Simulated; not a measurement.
Crystal: CsBr.

```
Cs Br
1.0
     4.32562    0.00000    0.00000
     0.00000    4.32562    0.00000
     0.00000    0.00000    4.32562
Cs Br
1 1
Direct
  0.00000 0.00000 0.00000
  0.50000 0.50000 0.50000
```

The cell comes from a database or a generator and needn't be the stable form of this composition.

```yaml
Program: an electronic-structure code
Task: single point
Functional: PBE
Potentials_or_basis: all-electron LAPW, scalar-relativistic
Cutoff: 100 eV (chosen from the basis error)
Basis_error_allowed: 0.001 eV/atom
k_mesh: 6 × 6 × 6
Occupations: fermi-dirac, width 0.05 eV
Spin: no spin polarisation
```

On this cell: pressure 0.6 GPa; largest force zero by symmetry; band gap on the k mesh 4.42 eV, indirect (least direct gap 4.43 eV).

The same run follows on a disturbed copy (atoms moved at random, drawn with an rms of 0.05 Å):

```xyz
2
Lattice="4.3256 0.0000 0.0000 0.0000 4.3256 0.0000 0.0000 0.0000 4.3256" Properties=species:S:1:pos:R:3 pbc="T T T"
Cs    0.0586   -0.0119    0.0051
Br    2.1945    2.1619    2.1507
```

Q: What changes?

A: The energy moves by +0.2 meV/atom; pressure 0.6 GPa; largest force 0.025 eV/Å; band gap on the k mesh 4.42 eV, indirect (least direct gap 4.43 eV).

Forces on the atoms (eV/Å):
```
Cs  -0.020  0.008 -0.013
Br   0.020 -0.008  0.013
```

Caveats: spin-orbit coupling is left out, which moves the levels of the heavy elements.

Cost: of two timed runs behind this (PBE single point; inputs of 2 atoms), the shorter needed 6.9 s of wall time and the longer 56 s, on one thread of AMD EPYC 7R43 (Zen 3). Launch command: `dft run input.yaml --threads 1 --pin off --max-ram 3072MiB --backend cpu --events-out ev --progress --plain --runs-dir out`. The hosts were shared, so the times are rough. The program was a development build.
